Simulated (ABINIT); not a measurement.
# BeSe (F-43m) in ABINIT: settings compared

The runs below take BeSe through single point, with PBEsol, RPBE, BLYP, AM05, revPBE.

All numbers are computed with ABINIT 10.8.3 (patched build); they aren't measurements. Logs are shortened: lines on timing, memory, paths and dates and some standing lists are left out, and cuts for length are marked. The log counts tension as positive stress, the text compression.

## (1) The structure

It takes space group F-43m (No. 216, cubic). The conventional cell has a = 5.070 Å, b = 5.070 Å, c = 5.070 Å, α = 90.00°, β = 90.00°, γ = 90.00°. Se (site symmetry -43m) is surrounded by 4 Be at 2.20 Å. Be (site symmetry -43m) is surrounded by 4 Se at 2.20 Å.

## (2) Single point, PBEsol

Contents of run.abi:

```
# Pseudopotentials
pp_dirpath "./"
pseudos "Se.GGA_PBE-JTH.xml, Be.GGA_PBE-JTH.xml"

# Structure
acell 6.7747274576 6.7747274576 6.7747274576
rprim
     0.0000000000     0.7071067812     0.7071067812
     0.7071067812     0.0000000000     0.7071067812
     0.7071067812     0.7071067812     0.0000000000
ntypat 2
znucl 34 4
natom 2
typat 1 2
xcart
     7.1856835889     7.1856835889     7.1856835889
     0.0000000000     0.0000000000     0.0000000000

# Plane-wave basis
ecut 625.861884 eV
pawecutdg 45.0
pawxcdev 0

# k points
kptopt 1
ngkpt 9 9 9
nshiftk 1
shiftk 0.0 0.0 0.0

# Exchange and correlation
ixc -116133

# Bands and occupations
nband 9
occopt 3
tsmear 0.05 eV

# SCF cycle
nstep 100
tolvrs 1.0e-9

# Output
iomode 3
prtwf 0
prtden 0
prteig 0
prtebands 0
enunit 2
```

Potentials or basis: JTH PAW PBE v2.0.

On the command line:

```
$ abinit run.abi > log 2>&1
```

run.abo:

```text
.Version 10.8.3 of ABINIT
 Symmetries : space group F-4 3 m (#216); Bravais cF (face-center cubic)
================================================================================
 Values of the parameters that define the memory need of the present run
     intxc =       0    ionmov =       0      iscf =      17    lmnmax =       8
     lnmax =       4     mgfft =      30  mpssoang =       2    mqgrid =    3001
     natom =       2  nloc_mem =       2    nspden =       1   nspinor =       1
    nsppol =       1      nsym =      24    n1xccc =       1    ntypat =       2
    occopt =       3   xclevel =       2
       mpw =        1185          nfft =       27000          nkpt =          35
 PAW method is used; the additional fine FFT grid is defined by:
   mgfftf=        45    nfftf =     91125
================================================================================
================================================================================

--------------------------------------------------------------------------------
------------- Echo of variables that govern the present computation ------------
--------------------------------------------------------------------------------
 -outvars: echo values of preprocessed input variables --------
            acell      6.7747274576E+00  6.7747274576E+00  6.7747274576E+00 Bohr
              amu      7.89600000E+01  9.01218200E+00
             ecut      2.30000000E+01 Hartree
           enunit           2
              ixc     -116133
         kptrlatt        9    0    0      0    9    0      0    0    9
          kptrlen      6.09725471E+01
            natom           2
            nband           9
            ngfft          30      30      30
          ngfftdg          45      45      45
             nkpt          35
            nstep         100
             nsym          24
           ntypat           2
           occopt           3
        pawecutdg      4.50000000E+01 Hartree
         pawxcdev           0
           prtden           0
        prtebands           0
           prteig           0
            prtwf           0
            rprim      0.0000000000E+00  7.0710678120E-01  7.0710678120E-01
                       7.0710678120E-01  0.0000000000E+00  7.0710678120E-01
                       7.0710678120E-01  7.0710678120E-01  0.0000000000E+00
          spgroup         216
           tolvrs      1.00000000E-09
           tsmear      1.83746611E-03 Hartree
            typat      1  2
           useylm           1
           xangst      3.8024999974E+00  3.8024999974E+00  3.8024999974E+00
                      -9.3238133403E-11 -9.3238344484E-11 -9.3238133403E-11
            xcart      7.1856835889E+00  7.1856835889E+00  7.1856835889E+00
                      -1.7619453662E-10 -1.7619493551E-10 -1.7619453662E-10
             xred      7.4999999998E-01  7.4999999998E-01  7.4999999998E-01
                      -1.8390206025E-11 -1.8390122758E-11 -1.8390206025E-11
            znucl       34.00000    4.00000

================================================================================

 chkinp: Checking input parameters for consistency.

================================================================================
== DATASET  1 ==================================================================

--- !DatasetInfo
iteration_state: {dtset: 1, }
dimensions: {natom: 2, nkpt: 35, mband: 9, nsppol: 1, nspinor: 1, nspden: 1, mpw: 1185, }
cutoff_energies: {ecut:  23.0, pawecutdg:  45.0, }
electrons: {nelect:   1.00000000E+01, charge:   0.00000000E+00, occopt:   3.00000000E+00, tsmear:   1.83746611E-03, }
meta: {optdriver: 0, ionmov: 0, optcell: 0, iscf: 17, paral_kgb: 0, }
...

 Real(R)+Recip(G) space primitive vectors, cartesian coordinates (Bohr,Bohr^-1):
 R(1)=  0.0000000  4.7904557  4.7904557  G(1)= -0.1043742  0.1043742  0.1043742
 R(2)=  4.7904557  0.0000000  4.7904557  G(2)=  0.1043742 -0.1043742  0.1043742
 R(3)=  4.7904557  4.7904557  0.0000000  G(3)=  0.1043742  0.1043742 -0.1043742
 Unit cell volume ucvol=  2.1986722E+02 bohr^3
 Angles (23,13,12)=  6.00000000E+01  6.00000000E+01  6.00000000E+01 degrees

 Coarse grid specifications (used for wave-functions):

 getcut: wavevector=  0.0000  0.0000  0.0000  ngfft=  30  30  30
         ecut(hartree)=     23.000   => boxcut(ratio)=   2.05344

 Fine grid specifications (used for densities):

 getcut: wavevector=  0.0000  0.0000  0.0000  ngfft=  45  45  45
         ecut(hartree)=     45.000   => boxcut(ratio)=   2.15075

--- Pseudopotential description ------------------------------------------------
- pspini: atom type   1  psp file is ./Se.GGA_PBE-JTH.xml
 Pseudopotential format is: paw10
 basis_size (lnmax)=  4 (lmn_size=  8), orbitals=   0   0   1   1
 Spheres core radius: rc_sph= 2.21132333
 Shapefunction is BESSEL type: shapef(r,l)=aa(1,l)*jl(q(1,l)*r)+aa(2,l)*jl(q(2,l)*r)
 Radius for shape functions =  2.00656599
 Compensation charge density is not taken into account in XC energy/potential

- pspini: atom type   2  psp file is ./Be.GGA_PBE-JTH.xml
 Pseudopotential format is: paw10
 basis_size (lnmax)=  4 (lmn_size=  8), orbitals=   0   0   1   1
 Spheres core radius: rc_sph= 1.60727588
 Shapefunction is SIN type: shapef(r)=[sin(pi*r/rshp)/(pi*r/rshp)]**2
 Radius for shape functions =  1.40108027
 Compensation charge density is not taken into account in XC energy/potential

   3.52033561E+02                                ecore*ucvol(ha*bohr**3)
--------------------------------------------------------------------------------

================================================================================

--- !BeginCycle
iteration_state: {dtset: 1, }
solver: {iscf: 17, nstep: 100, nline: 4, wfoptalg: 10, }
tolerances: {tolvrs: 1.00E-09, }
...

     iter   Etot(hartree)      deltaE(h)  residm     nres2
 ETOT  1  -23.389132875696    -2.339E+01 3.725E+01 3.496E+00
 ETOT  2  -24.326735461983    -9.376E-01 2.282E-02 1.508E+00
 ETOT  3  -24.322090739417     4.645E-03 7.834E-03 3.017E-01
 ETOT  4  -24.321220240748     8.705E-04 1.594E-04 1.692E-02
 ETOT  5  -24.321234570333    -1.433E-05 2.328E-05 1.661E-03
 ETOT  6  -24.321241877629    -7.307E-06 3.922E-06 6.568E-05
 ETOT  7  -24.321241899196    -2.157E-08 2.177E-06 2.180E-05
 ETOT  8  -24.321241865034     3.416E-08 3.593E-07 4.829E-07
 ETOT  9  -24.321241866144    -1.110E-09 2.356E-07 9.227E-08
 ETOT 10  -24.321241866061     8.290E-11 3.997E-08 4.808E-09
 ETOT 11  -24.321241866061    -1.741E-13 2.691E-08 1.109E-10

 At SCF step   11       nres2   =  1.11E-10 < tolvrs=  1.00E-09 =>converged.

 Cartesian components of stress tensor (hartree/bohr^3)
  sigma(1 1)= -9.93995731E-05  sigma(3 2)=  0.00000000E+00
  sigma(2 2)= -9.93995731E-05  sigma(3 1)=  0.00000000E+00
  sigma(3 3)= -9.93995731E-05  sigma(2 1)=  0.00000000E+00

--- !ResultsGS
iteration_state: {dtset: 1, }
comment   : Summary of ground state results
lattice_vectors:
- [  0.0000000,   4.7904557,   4.7904557, ]
- [  4.7904557,   0.0000000,   4.7904557, ]
- [  4.7904557,   4.7904557,   0.0000000, ]
lattice_lengths: [   6.77473,    6.77473,    6.77473, ]
lattice_angles: [ 60.000,  60.000,  60.000, ] # degrees, (23, 13, 12)
lattice_volume:   2.1986722E+02
convergence: {deltae: -1.741E-13, res2:  1.109E-10, residm:  2.691E-08, diffor: null, }
etotal    :  -2.43212419E+01
entropy   :   0.00000000E+00
fermie    :   1.05364167E-01
cartesian_stress_tensor: # hartree/bohr^3
- [ -9.93995731E-05,   0.00000000E+00,   0.00000000E+00, ]
- [  0.00000000E+00,  -9.93995731E-05,   0.00000000E+00, ]
- [  0.00000000E+00,   0.00000000E+00,  -9.93995731E-05, ]
pressure_GPa:   2.9244E+00
xred      :
- [  7.5000E-01,   7.5000E-01,   7.5000E-01, Se]
- [ -1.8390E-11,  -1.8390E-11,  -1.8390E-11, Be]
cartesian_forces: # hartree/bohr
- [  4.09457710E-47,   7.46519672E-30,  -4.09457710E-47, ]
- [ -4.09457710E-47,  -7.46519672E-30,   4.09457710E-47, ]
force_length_stats: {min:   7.46519672E-30, max:   7.46519672E-30, mean:   7.46519672E-30, }
...

 Integrated electronic density in atomic spheres:
 ------------------------------------------------
 Atom  Sphere_radius  Integrated_density
    1        2.21132          4.11503855
    2        1.60728          2.55342727

================================================================================

 ----iterations are completed or convergence reached----

 Mean square residual over all n,k,spin=   85.721E-12; max=  26.905E-09
 reduced coordinates (array xred) for    2 atoms
       0.749999999982      0.749999999982      0.749999999982
      -0.000000000018     -0.000000000018     -0.000000000018
 rms dE/dt=  3.8941E-29; max dE/dt=  4.2073E-30; dE/dt below (all hartree)
    1      -0.000000000000      0.000000000000     -0.000000000000
    2       0.000000000000      0.000000000000      0.000000000000

 cartesian coordinates (angstrom) at end:
    1      3.80249999742590     3.80249999742590     3.80249999742590
    2     -0.00000000009324    -0.00000000009324    -0.00000000009324

 cartesian forces (hartree/bohr) at end:
    1      0.00000000000000     0.00000000000000    -0.00000000000000
    2     -0.00000000000000    -0.00000000000000     0.00000000000000
 frms,max,avg= 4.3100333E-30 7.4651967E-30   0.000E+00  0.000E+00  0.000E+00 h/b

 cartesian forces (eV/Angstrom) at end:
    1      0.00000000000000     0.00000000000000    -0.00000000000000
    2     -0.00000000000000    -0.00000000000000     0.00000000000000
 frms,max,avg= 2.2163083E-28 3.8387585E-28   0.000E+00  0.000E+00  0.000E+00 e/A
 length scales=  6.774727457600  6.774727457600  6.774727457600 bohr
              =  3.585031378209  3.585031378209  3.585031378209 angstroms
 Fermi (or HOMO) energy (hartree) =   0.10536   Average Vxc (hartree)=  -0.37088
 Eigenvalues (hartree) for nkpt=  35  k points:
 kpt#   1, nband=  9, wtk=  0.00137, kpt=  0.0000  0.0000  0.0000 (reduced coord)
  -3.56755   -0.45799    0.06068    0.06068    0.06068    0.22820    0.24369    0.24369
   0.24369
      occupation numbers for kpt#   1
   2.00000    2.00000    2.00000    2.00000    2.00000    0.00000    0.00000    0.00000
   0.00000
 prteigrs : prtvol=0 or 1, do not print more k-points.

 Fermi (or HOMO) energy (eV) =   2.86711   Average Vxc (eV)= -10.09212
 Eigenvalues (   eV  ) for nkpt=  35  k points:
 kpt#   1, nband=  9, wtk=  0.00137, kpt=  0.0000  0.0000  0.0000 (reduced coord)
 -97.07805  -12.46257    1.65126    1.65126    1.65126    6.20956    6.63126    6.63126
   6.63126
 prteigrs : prtvol=0 or 1, do not print more k-points.

--- !EnergyTerms
iteration_state     : {dtset: 1, }
comment             : Components of total free energy in Hartree
kinetic             :  5.42927574309139E+00
hartree             :  2.60017363382984E+00
xc                  : -7.11381040344930E+00
Ewald energy        : -1.44509087574608E+01
psp_core            :  1.60111888724279E+00
local_psp           : -9.04016384390298E+00
PAW spherical_terms : -3.34692792003075E+00
internal            : -2.43212426606798E+01
'-kT*entropy'       : -2.43073407529227E-14
total_energy        : -2.43212426606799E+01
total_energy_eV     : -6.61814728021991E+02
...

--- !EnergyTermsDC
iteration_state     : {dtset: 1, }
comment             : '"Double-counting" decomposition of free energy'
band_energy         : -8.25253094935065E+00
Ewald energy        : -1.44509087574608E+01
psp_core            :  1.60111888724279E+00
xc_dc               : -4.99572545033998E+00
PAW spherical_terms :  1.77680440384758E+00
internal            : -2.43212418660611E+01
'-kT*entropy'       : -2.43073407529227E-14
total_energy_dc     : -2.43212418660611E+01
total_energy_dc_eV  : -6.61814706399313E+02
...

--- !EnergyTermsWithPAWCore
iteration_state     : {dtset: 1, }
comment             : 'Components of total free energy, including PAW core contributions'
Total energy        : -2.44318488056886E+03
Total energy DC     : -2.44318487977424E+03
Total energy (eV)   : -6.64824474555002E+04
Total energy DC (eV): -6.64824474338775E+04
...

 Cartesian components of stress tensor (hartree/bohr^3)
  sigma(1 1)= -9.93995731E-05  sigma(3 2)=  0.00000000E+00
  sigma(2 2)= -9.93995731E-05  sigma(3 1)=  0.00000000E+00
  sigma(3 3)= -9.93995731E-05  sigma(2 1)=  0.00000000E+00

-Cartesian components of stress tensor (GPa)         [Pressure=  2.9244E+00 GPa]
- sigma(1 1)= -2.92443641E+00  sigma(3 2)=  0.00000000E+00
- sigma(2 2)= -2.92443641E+00  sigma(3 1)=  0.00000000E+00
- sigma(3 3)= -2.92443641E+00  sigma(2 1)=  0.00000000E+00

== END DATASET(S) ==============================================================
================================================================================

 -outvars: echo values of variables after computation  --------
            acell      6.7747274576E+00  6.7747274576E+00  6.7747274576E+00 Bohr
           etotal     -2.4321241866E+01
            fcart      4.0945771030E-47  7.4651967193E-30 -4.0945771030E-47
                      -4.0945771030E-47 -7.4651967193E-30  4.0945771030E-47
            rprim      0.0000000000E+00  7.0710678120E-01  7.0710678120E-01
                       7.0710678120E-01  0.0000000000E+00  7.0710678120E-01
                       7.0710678120E-01  7.0710678120E-01  0.0000000000E+00
           strten     -9.9399573119E-05 -9.9399573119E-05 -9.9399573119E-05
                       0.0000000000E+00  0.0000000000E+00  0.0000000000E+00
           xangst      3.8024999974E+00  3.8024999974E+00  3.8024999974E+00
                      -9.3238133403E-11 -9.3238344484E-11 -9.3238133403E-11
             xred      7.4999999998E-01  7.4999999998E-01  7.4999999998E-01
                      -1.8390206025E-11 -1.8390122758E-11 -1.8390206025E-11
 Calculation completed.
```

Run time: 17 s. Hardware: 1 thread of Arm Neoverse V1, shared host; peak memory 0.1 GiB.

What came out:

```yaml
Free_energy: -661.8147 eV
Pressure: 2.9 GPa
Band_gap_on_the_k_mesh: 2.46 eV, indirect (least direct gap 4.56 eV)
Valence_electrons_inside_the_program's_atomic_spheres: Se 4.12; Be 2.55
```

Levels at points of the mesh, in eV from the valence-band top:
| k point | band 2 | band 3 | band 4 | band 5 | band 6 | band 7 | band 8 | band 9 |
| --- | --- | --- | --- | --- | --- | --- | --- | --- |
| (0.00, 0.00, 0.00) | -14.11 | 0.00 | 0.00 | 0.00 | 4.56 | 4.98 | 4.98 | 4.98 |

Caveat: the PAW data sets were made with another functional, which shifts forces and pressure a little; an odd mesh through Γ misses points on the zone boundary, where band edges often lie. Expect the measured gap to be larger: semilocal functionals such as PBEsol lack the derivative discontinuity.

## (3) Single point, RPBE

Changes to run.abi since step 2:

```diff
@@ -30,3 +30,3 @@
 # Exchange and correlation
-ixc -116133
+ixc 15
```

Potentials or basis: JTH PAW PBE v2.0.

On the command line:

```
$ abinit run.abi > log 2>&1
```

Wall time 13 s (1 thread of Arm Neoverse V1, shared host); peak memory 0.1 GiB.

The run converged. Its results:

```
Free energy                                           : -663.8675 eV
Pressure                                              : 7.4 GPa
Band gap on the k mesh                                : 2.71 eV, indirect (least direct gap 4.84 eV)
Valence electrons inside the program's atomic spheres : Se 4.13; Be 2.55
```

Levels at points of the mesh, in eV from the valence-band top:
```
           k point  band 2  band 3  band 4  band 5  band 6  band 7  band 8  band 9
(0.00, 0.00, 0.00)  -14.06    0.00    0.00    0.00    4.84    5.07    5.07    5.07
```

Caveat: the PAW data sets were made with another functional, which shifts forces and pressure a little; an odd mesh through Γ misses points on the zone boundary, where band edges often lie.

(Part 1 of 2 ends here.)
